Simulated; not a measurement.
Input of a run:

input.yaml

```yaml
crystal:
  lattice:
    - [0.0, 2.23455, 2.23455]
    - [2.23455, 0.0, 2.23455]
    - [2.23455, 2.23455, 0.0]
  atoms:
    - { symbol: Nb, position: [0.0, 0.0, 0.0] }
    - { symbol: C, position: [0.5, 0.5, 0.5] }
kpoints:
  mp_grid: { grid: [10, 10, 10] }
  band_path:
    path:
      - [0.0, 0.0, 0.0]
      - [0.5, 0.0, 0.5]
      - [0.5, 0.25, 0.75]
      - [0.375, 0.375, 0.75]
      - [0.0, 0.0, 0.0]
      - [0.5, 0.5, 0.5]
      - [0.625, 0.25, 0.625]
      - [0.5, 0.25, 0.75]
    npoints: 10
scf:
  occupations: { method: fermi_dirac, width: 0.05 }
hamiltonian:
  xc: lda
  pseudopotentials: { kind: all_electron, lapw: { basis_error: 0.001 } }
output:
  forces: true
  stress: true
  eigenvalues: true
```

Potentials or basis: all-electron LAPW, scalar-relativistic.

The run is started by

```console
$ dft run input.yaml --threads 1 --pin off --max-ram 3072MiB --backend cpu --events-out ev --progress --plain --runs-dir out
```

(1) Predict the pressure.

(2) Predict the band gap along the path.

Results:

(1) -9.0 GPa.

(2) none (metal or under the smearing width).

Run time: the LDA band structure behind this (2 atoms in its input) took 9.9 s (wall time) on one thread of Arm Neoverse V2, with a peak memory of 0.29 GiB. The host was shared with other jobs. The program was a development build.
